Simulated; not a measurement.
# Cs2Se: course of a relaxation

Level of theory: DFT PBEsol, scalar-relativistic, plane waves, PAW. Run with 420 eV cutoff, 6×6×6 k-mesh, Gaussian smearing of 0.02 eV, no spin polarisation.

What was changed in K2Se: K → Cs on all its sites, cell and atoms relaxed.

Input:

```yaml
crystal:
  lattice:
    - [0.0, 4.2147727277, 4.2147727277]
    - [4.2147727277, 0.0, 4.2147727277]
    - [4.2147727277, 4.2147727277, 0.0]
  atoms:
    - { symbol: Cs, position: [0.25, 0.25, 0.25] }
    - { symbol: Cs, position: [0.75, 0.75, 0.75] }
    - { symbol: Se, position: [0.0, 0.0, 0.0] }
basis:
  ecutwfc: 420
kpoints:
  mp_grid: { grid: [6, 6, 6] }
hamiltonian:
  xc: pbesol
scf:
  occupations: { method: gaussian, width: 0.02 }
output:
  forces: true
  stress: true
  eigenvalues: true
relax:
  adjacent_minimum: "off"
  f_tol: 0.01
  max_steps: 60
  cell: { stress_tol: 0.1 }
```

F is the free energy. Steps run on the plane waves of an earlier cell, but the last one, and at times one on the way, on a freshly chosen basis, so a repeated geometry can differ a little in energy.

Steps:

```tsv
step	F − F(1) (eV)	largest force component (eV/Å)	V (Å³/atom)	P (GPa)
1	0.0000	0.000	49.915	-0.62
2	-0.0095	0.000	48.906	-0.38
3	-0.0148	0.000	47.330	0.04
4	-0.0147	0.000	47.330	0.04
```

Relaxed structure:

```
CELL_PARAMETERS angstrom
0.00000 4.14073 4.14073
4.14073 0.00000 4.14073
4.14073 4.14073 0.00000
ATOMIC_POSITIONS crystal
Cs 0.25000 0.25000 0.25000
Cs 0.75000 0.75000 0.75000
Se 0.00000 0.00000 0.00000
```

Symmetry: Fm-3m, No. 225, cubic system. The conventional cell has a = 8.281 Å, b = 8.281 Å, c = 8.281 Å, α = 90.00°, β = 90.00°, γ = 90.00°. Cs (site symmetry -43m) is surrounded by 4 Se at 3.59 Å. Around Se (site symmetry m-3m) lie 8 Cs at 3.59 Å.

The run converged. The run took of the order of 12 core-seconds.